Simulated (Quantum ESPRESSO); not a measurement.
Crystal: TiPd.

```xyz
2
Lattice="3.1800 0.0000 0.0000 0.0000 3.1800 0.0000 0.0000 0.0000 3.1800" Properties=species:S:1:pos:R:3 pbc="T T T"
Pd    0.0000    0.0000    0.0000
Ti    1.5900    1.5900    1.5900
```

| Quantity | Value |
| --- | --- |
| Program | Quantum ESPRESSO 7.5 |
| Task | single point |
| Functional | PBEsol |
| Potentials or basis | GBRV 1.5 PBEsol |
| Cutoff | 612 eV |
| Density cutoff | 4898 eV |
| k mesh | 8 × 8 × 8 |
| Occupations | fermi-dirac, width 0.05 eV |
| Spin | no spin polarisation |

On this cell: pressure -7.0 GPa; largest force zero by symmetry; band gap on the k mesh none (metal or under the smearing width).

The same run follows on a disturbed copy (atoms moved at random, drawn with an rms of 0.05 Å):

```
Pd Ti
1.0
     3.18000    0.00000    0.00000
     0.00000    3.18000    0.00000
     0.00000    0.00000    3.18000
Pd Ti
1 1
Direct
  0.98753 0.00347 0.00229
  0.51128 0.49984 0.50092
```

Q: What does the disturbed cell give?

A: The energy (extrapolated to zero smearing) moves by +4.1 meV/atom; pressure -6.7 GPa; largest force 0.213 eV/Å; band gap on the k mesh none (metal or under the smearing width).

Forces on the atoms (eV/Å):
```
Pd   0.210 -0.032 -0.012
Ti  -0.210  0.032  0.012
```

Stress tensor (GPa, compression positive):
```
-6.82 -0.03 -0.01
-0.03 -6.68  0.00
-0.01  0.00 -6.68
```

Cost: of two timed runs behind this (PBEsol single point; inputs of 2 atoms), the shorter needed 15 s of wall time and the longer 57 s, on 2 MPI ranks of Arm Neoverse V2. Launch command of the longer: `OMP_NUM_THREADS=1 mpirun -n 2 pw.x -nk 2 -in pw.in > pw.out`. The hosts were shared, so the times are rough.
